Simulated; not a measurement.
# CsBr3: the band gap up the ladder of functionals

An exercise on one series of results from a longer session: the logs are not shown, and one member is left open.

Program: an electronic-structure code. PAW datasets, plane waves. No spin polarisation and no zero-point or thermal motion.

## The structure to begin with

The cell was relaxed beforehand with r2SCAN.

It is orthorhombic, Pnma (No. 62); a = 10.075 Å, b = 6.632 Å, c = 9.672 Å in the conventional setting, 40.39 Å³ an atom. Cs has 8 Br at 3.59–3.83 Å; Br has 1 Br at 2.65 Å and 4 Cs at 3.59–3.71 Å; Br has 2 Br at 2.51–2.65 Å; Br has 1 Br at 2.51 Å and 1 Cs at 3.74 Å.

Structure file:

```cif
data_structure
_symmetry_space_group_name_H-M 'Pnma'
_symmetry_Int_Tables_number 62
_cell_length_a 10.0751
_cell_length_b 6.6321
_cell_length_c 9.6721
_cell_angle_alpha 90.000
_cell_angle_beta 90.000
_cell_angle_gamma 90.000
_cell_volume 646.28
loop_
_atom_site_label
_atom_site_type_symbol
_atom_site_symmetry_multiplicity
_atom_site_Wyckoff_symbol
_atom_site_fract_x
_atom_site_fract_y
_atom_site_fract_z
_atom_site_occupancy
Cs1 Cs 4 c 0.18505 0.25000 0.45918 1
Br1 Br 4 c 0.82406 0.25000 0.38304 1
Br2 Br 4 c 0.62540 0.25000 0.56288 1
Br3 Br 4 c 0.44204 0.25000 0.73782 1
```

The first run:

input.yaml

```yaml
crystal:
  lattice:
    - [10.0750550486, 0.0, 0.0]
    - [0.0, 6.6320945804, 0.0]
    - [0.0, 0.0, 9.6720940732]
  atoms:
    - { symbol: Cs, position: [0.1850467299, 0.25, 0.4591809378] }
    - { symbol: Cs, position: [0.8149532701, 0.75, 0.5408190622] }
    - { symbol: Cs, position: [0.3149532701, 0.75, 0.9591809378] }
    - { symbol: Cs, position: [0.6850467299, 0.25, 0.0408190622] }
    - { symbol: Br, position: [0.824059832, 0.25, 0.3830427161] }
    - { symbol: Br, position: [0.175940168, 0.75, 0.6169572839] }
    - { symbol: Br, position: [0.675940168, 0.75, 0.8830427161] }
    - { symbol: Br, position: [0.324059832, 0.25, 0.1169572839] }
    - { symbol: Br, position: [0.6253951842, 0.25, 0.5628800919] }
    - { symbol: Br, position: [0.3746048158, 0.75, 0.4371199081] }
    - { symbol: Br, position: [0.8746048158, 0.75, 0.0628800919] }
    - { symbol: Br, position: [0.1253951842, 0.25, 0.9371199081] }
    - { symbol: Br, position: [0.4420358202, 0.25, 0.7378220189] }
    - { symbol: Br, position: [0.5579641798, 0.75, 0.2621779811] }
    - { symbol: Br, position: [0.0579641798, 0.75, 0.2378220189] }
    - { symbol: Br, position: [0.9420358202, 0.25, 0.7621779811] }
kpoints:
  mp_grid: { grid: [4, 4, 4] }
  band_path:
    path:
      - [[0.0, 0.0, 0.0], [0.5, 0.0, 0.0], [0.5, 0.5, 0.0], [0.0, 0.5, 0.0], [0.0, 0.0, 0.0], [0.0, 0.0, 0.5], [0.5, 0.0, 0.5], [0.5, 0.5, 0.5], [0.0, 0.5, 0.5], [0.0, 0.0, 0.5]]
      - [[0.5, 0.0, 0.0], [0.5, 0.0, 0.5]]
      - [[0.0, 0.5, 0.0], [0.0, 0.5, 0.5]]
      - [[0.5, 0.5, 0.0], [0.5, 0.5, 0.5]]
    npoints: 10
hamiltonian:
  xc: pbe
scf:
  occupations: { method: fermi_dirac, width: 0.02 }
  n_extra_bands: 8
output:
  forces: true
  stress: true
  eigenvalues: true
```

Steps of the session up to this table: PBE band path; Single point with r2SCAN; HSE06; PBE+SOC at the same geometry; Single point with PBE0.

One of the session's tables, all rows but one given; the rest of the session is left out.

```
  level  gap (eV)
    PBE      2.22
 r2SCAN      2.48
  HSE06         ?
PBE+SOC      2.14
   PBE0      4.05
```

**Question.** Estimate the row for HSE06.

As computed: gap (eV): 3.32. In the column «gap (eV)» it lies between r2SCAN (2.48) and PBE0 (4.05).

Meshes: PBE 4×4×4, r2SCAN 4×4×4, HSE06 2×2×2, PBE+SOC 4×4×4, PBE0 2×2×2

Against HSE06, PBE is short by 1.10 eV, at 67 % of it, and r2SCAN 75 %. PBE0 lies 0.73 eV above HSE06, which differs from it by screening the long-range exchange.

Limits of these values: Warnings in the runs' records: stress exchange threshold loose, stress scf threshold loose.

Run times: 5 timed runs behind this (inputs of 16 atoms) took 10 to 93 s of wall time each (median 18 s), on one NVIDIA H100 GPU, with 2 threads of AMD EPYC 7R13 (Zen 3). Of these: PBE band structure, 10 s; r2SCAN single point, 11 s; PBE0 single point, 77 s; HSE06 single point, 93 s. The times give a sense of scale, and aren't a controlled comparison. The hosts were shared, so the times are rough. The program was a development build.
